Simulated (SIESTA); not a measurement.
# LaSe under changes of volume

One of the cells (28.374 Å³/atom); the others are scaled copies at fixed shape and fractional positions:

```xyz
2
Lattice="0.0000 3.0501 3.0501 3.0501 0.0000 3.0501 3.0501 3.0501 0.0000" Properties=species:S:1:pos:R:3 pbc="T T T"
La    0.0000    0.0000    0.0000
Se    3.0501    3.0501    3.0501
```

| Quantity | Value |
| --- | --- |
| Program | SIESTA 5.4.2 |
| Functional | PBE |
| Potentials or basis | PseudoDojo 0.4 standard (PBE files) |
| Basis | DZP (energy shift 0.003 Ry; two zetas on semicore shells) |
| Grid cutoff | 800 Ry |
| Energy shift | 0.003 Ry |
| k mesh | 8 × 8 × 8 |
| Occupations | fermi-dirac, width 0.05 eV |
| Spin | no spin polarisation |

```csv
volume (Å³/atom),energy over the lowest point (meV/atom),pressure (GPa)
26.149,105.42,10.8
26.705,71.78,8.6
27.262,45.70,6.5
28.374,?,?
28.931,4.00,1.8
29.487,0.00,0.5
```

Question: What does the run at 28.374 Å³/atom give?

Answer: Energy over the lowest point 11.97 meV/atom; pressure 3.2 GPa.

Worked out: A Birch-Murnaghan fit of order 3 (a polynomial in V^(-2/3)) to the other rows has its minimum at 29.77 Å³/atom, just outside them, with B0 = V·E''(V) = 57 GPa and B' = 5.9. It gives 12.55 meV/atom at 28.374 Å³/atom, against the run's 11.97, and -dE/dV = 3.2 GPa, against 3.2.

Energies are extrapolated to zero smearing.

Caveats: the basis of atomic orbitals isn't converged, which shifts pressures, moduli and gaps.

Time and hardware: 6 timed runs behind this (PBE single point; inputs of 2 atoms) took 69 to 82 s of wall time each (median 74 s), on one thread of AMD EPYC 7R43 (Zen 3). Launch command of the longest: `siesta LaSe.fdf > LaSe.out 2>&1`. The hosts were shared, so the times are rough.
